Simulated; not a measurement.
**MoPt3: how the energy converges with the cutoff**

MoPt3, Pmm2, a = 2.793 Å, b = 4.565 Å, c = 4.898 Å. The structure is a Materials Project entry; whether it is the stable form wasn't checked. The program: PBE, PAW, cutoff varied, Γ-centred 16×10×10 mesh on 4 atoms, Gaussian smearing 0.10 eV; no spin polarisation. Single points at one geometry, the cutoff alone changed; ΔE is the energy at zero smearing over the run at 500 eV. The runs up to 350 eV lie under the cutoff recommended for these PAW datasets.

```tsv
cutoff (eV)	ΔE (meV/atom)
200	9025.59
250	1207.87
300	116.84
350	7.67
420	?
```

Question: Assume ΔE falls exponentially with the cutoff, fit y = ln ΔE against x, the cutoff in eV, to the other rows, and predict the missing value.

Answer: y = 9.108, 7.097, 4.761, 2.037. Means x = 275.0, y = 5.7508; Σ(Δx)² = 12500, ΣΔxΔy = -588.7; the slope is their ratio. y = 18.70 − 0.04710 x, a factor of ten per 49 eV. At 420 eV this gives ΔE = 0.34 meV/atom. The run gave 1.45, a ratio of 0.23. Between neighbouring rows the decay runs from a factor of ten per 42 eV to one per 97 eV, so one exponential is only a rough guide. The fast fall gives way to a slow tail, so a fit to low cutoffs promises convergence too early.

Time and hardware: 6 of the runs behind this (PBE single point; inputs of 4 atoms) took 22 to 64 s of wall time each (median 35 s), on 2 threads (processor not recorded). The program was a development build.
